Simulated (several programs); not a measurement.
**What each method gives for BiOCl (P4/nmm)**

Measured values to be reproduced:
- volume: 18.49 Å³ an atom (293 K; Crystallography Open Database)

A 6-atom cell of BiOCl from a published structure, relaxed with r2SCAN+rVV10 in the unnamed code, was computed with several methods. Space group P4/nmm (No. 129), tetragonal; a = 3.887 Å, c = 7.372 Å in the conventional setting, 18.56 Å³ an atom. Bi is surrounded by 4 O at 2.31 Å and 4 Cl at 3.05 Å; Cl is surrounded by 4 Bi at 3.05 Å and 4 O at 3.24 Å; O is surrounded by 4 Bi at 2.31 Å and 4 Cl at 3.24 Å. Computed at 0 K without zero-point motion; spin polarisation is off.

Space group P4/nmm:1 (No. 129). a = 3.887 Å, b = 3.887 Å, c = 7.372 Å, α = 90.00°, β = 90.00°, γ = 90.00°
```csv
atom,site,symmetry,x,y,z
Bi,2c,4mm,0.5000,0.0000,0.3299
Cl,2c,4mm,0.0000,0.5000,0.1491
O,2b,-4m2,0.0000,0.0000,0.5000
```

Gaps and times are for a single point on this cell; volume and bulk modulus come from each method's own relaxation or energy curve at fixed shape, which is too stiff where a cell has free coordinates or axes. Times are rough, from shared hosts (Arm Neoverse N1), and each method has its own mesh and cell size. A double dagger marks a value from a curve with shape and coordinates held. PM6 (MOPAC), PM7 (MOPAC), GFN1-xTB (tblite), GFN2-xTB (tblite) treat a cluster of cells at its zone centre, which samples few k points: where these miss a band edge, the gap comes out too large for that reason alone. Gaps from k meshes are read at a limited set of points (mesh, symmetry points, PBE's band edges), so each method's own least gap may be somewhat smaller. xTB and the PM methods were fitted mostly to molecules, and can miss a solid's gap by electronvolts. Minimal bases can be far off for gaps. Times of the plane-wave rungs are withheld (a dash), since they come from other jobs, hosts and meshes; the meshes of hybrids and Hartree-Fock don't converge their gaps to the digits shown. Curves at held shape can't give the bulk modulus of a layered or molecular crystal, so none is listed. GLLB-SC's gap includes the derivative discontinuity. G0W0 is at finite bands, cutoff and mesh. d marks a direct gap, i an indirect one (no mark: not told apart), a dash a value that wasn't computed or didn't pass its checks.

| method | kind | gap (eV) | own volume (Å³/atom) | bulk modulus (GPa) | atoms computed | processor time |
| --- | --- | --- | --- | --- | --- | --- |
| PBE-D3(BJ) | semilocal | – | 18.69 | – | 6 | – |
| r2SCAN+rVV10 | semilocal | – | 18.56 | – | 6 | – |
| PBE-D4 | semilocal | – | 18.70 | – | 6 | – |
| light PBE (260 eV, its own mesh) | light plane-wave | 2.59 i | – | – | 6 | 3.5 s |
| GFN1-xTB (tblite) | tight binding | 3.66 | 16.97‡ | – | cluster | – |
| GFN2-xTB (tblite) | tight binding | 2.78 | 17.56‡ | – | cluster | – |
| PBE | semilocal | 2.61 i | – | – | 6 | – |
| LDA | semilocal | 2.47 i | – | – | 6 | – |
| PBE/SZV (CP2K) | small basis | 1.93 i | – | – | 6 | – |
| G0W0@PBE (120 eV screening cutoff) | many-body | 3.48 | – | – | 6 | – |
| PM6 (MOPAC) | semi-empirical | 5.75 | – | – | cluster | – |
| PBE+SOC | semilocal | 2.30 i | – | – | 6 | – |
| PBE/DZVP (CP2K) | small basis | 2.45 i | 19.85‡ | – | 6 | – |
| r2SCAN | semilocal | 3.02 i | – | – | 6 | – |
| r2SCAN0 | hybrid | 4.57 i | – | – | 6 | – |
| PBE0 | hybrid | 4.27 i | – | – | 6 | – |
| GLLB-SC (GPAW) | model potential | 4.44 | – | – | 6 | – |
| DDH-PBE0 | hybrid | 3.70 i | – | – | 6 | – |
| PM7 (MOPAC) | semi-empirical | 4.02 | 17.54‡ | – | cluster | – |
| HSE06 | hybrid | 3.58 i | – | – | 6 | – |

Against HSE06 (3.58 eV) the nearest gap at the points sampled is that of GFN1-xTB (tblite) (+0.08 eV) and the farthest that of PM6 (MOPAC) (+2.17 eV). HSE06 is only a yardstick of convenience, and nearness to it can be luck.

Comparison with experiment:
- Volume, measured 18.49 Å³ an atom: PBE-D3(BJ) +1.1 %, r2SCAN+rVV10 +0.4 %, PBE-D4 +1.1 %.
The calculations are for a static lattice; samples hold vibrations, temperature and, in optical gaps, excitons. A measured value is shown where most reports agree with it, and only for the quantities listed.

Only the rows marked +SOC include spin-orbit coupling.
